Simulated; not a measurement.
Runs of the program on CdO2. The structure is trigonal, space group P-3m1 (No. 164). Conventional cell: a = 3.476 Å, b = 3.476 Å, c = 4.148 Å, α = 90.00°, β = 90.00°, γ = 120.00°. Around Cd (site symmetry -3m) lie 6 O at 2.25 Å. Around O (site symmetry 3m) lie 3 Cd at 2.25 Å. The cell comes from a database or a generator and needn't be the stable form of this composition.

```tsv
task	level	cell	points for each segment of the path	gap on the mesh (eV)	pressure (GPa)	relaxed volume (Å³/atom)	largest force (eV/Å)
single point	PBE0	as given	-	none	-10.0	-	0.26
band structure	HSE06	as given	4	none	-8.1	-	(b)
relaxation of cell and atoms	HSE06	relaxed	-	none	0.0	(a)	-
relaxation of cell and atoms	PBE0	relaxed	-	none	0.0	11.91	-
```

Alike in all rows: potentials or basis built-in PAW; no spin polarisation; k mesh 6 × 6 × 4; cutoff (eV) 420; smearing fermi-dirac 0.05 eV; the mesh is coarse, so values aren't converged.

Q: Fill in the values left out.

A: (a) 11.95; (b) 0.01.

Caveats: all runs use coarse meshes; the PAW data sets come from PBE, with cores solved anew for the run's functional, which leaves a small shift of forces and pressure; the thresholds are loose for stress (some runs); the volume moved by over 15 % (some runs); the plane-wave basis is chosen anew once the cell has moved, so the energies of steps on either side of that aren't comparable (some runs).

A k mesh can miss the band edges, and the runs leave out spin-orbit coupling on Cd.

A gap of «none» marks a metal or a gap under the smearing width.

Wall time of the runs with 3 atoms in the input: PBE0 single point, 25 s; HSE06 band structure, 41 s; HSE06 cell relaxation, 2 min; PBE0 cell relaxation, 3.2 min. They ran on one NVIDIA H100 GPU, with 2 threads of AMD EPYC 7R13 (Zen 3). The times give a sense of scale, and aren't a controlled comparison. The hosts were shared, so the times are rough. The program was a development build.
